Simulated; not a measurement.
# AlN: the effect of functional

Crystal: AlN.

```
Al N
1.0
     0.00000    2.07442    2.07442
     2.07442    0.00000    2.07442
     2.07442    2.07442    0.00000
Al N
1 1
Cartesian
  2.0744 2.0744 2.0744
  0.0000 0.0000 0.0000
```

Measurements of this composition are mostly on another form, of space group No. 186.

The cell isn't the ideal one: volume scaled by 1.06.

Alike in all runs:

* Program: an electronic-structure code
* Task: single point
* Potentials or basis: all-electron LAPW, scalar-relativistic
* Cutoff: 308 eV (chosen from the basis error)
* Basis error allowed: 0.001 eV/atom
* k mesh: 11 × 11 × 11
* Occupations: fermi-dirac, width 0.05 eV
* Spin: no spin polarisation

| functional | gap on the mesh (eV) | pressure (GPa) |
| --- | --- | --- |
| LDA | 3.88 | -22.8 |
| PBEsol | 3.97 | -17.0 |
| r2SCAN | ? | ? |

Task: What does the run with functional r2SCAN give?

Result: gap on the mesh 4.86 eV; pressure -18.9 GPa.

Caveats: an odd mesh through Γ misses points on the zone boundary, where band edges often lie.

Wall-clock times with 2 atoms in the input: LDA single point, 2.9 s; PBEsol single point, 3.1 s; r2SCAN single point, 3.6 s. They ran on one thread of Intel Xeon 6975P-C (Granite Rapids). This isn't a like-for-like benchmark. The hosts were shared, so the times are rough. The program was a development build.
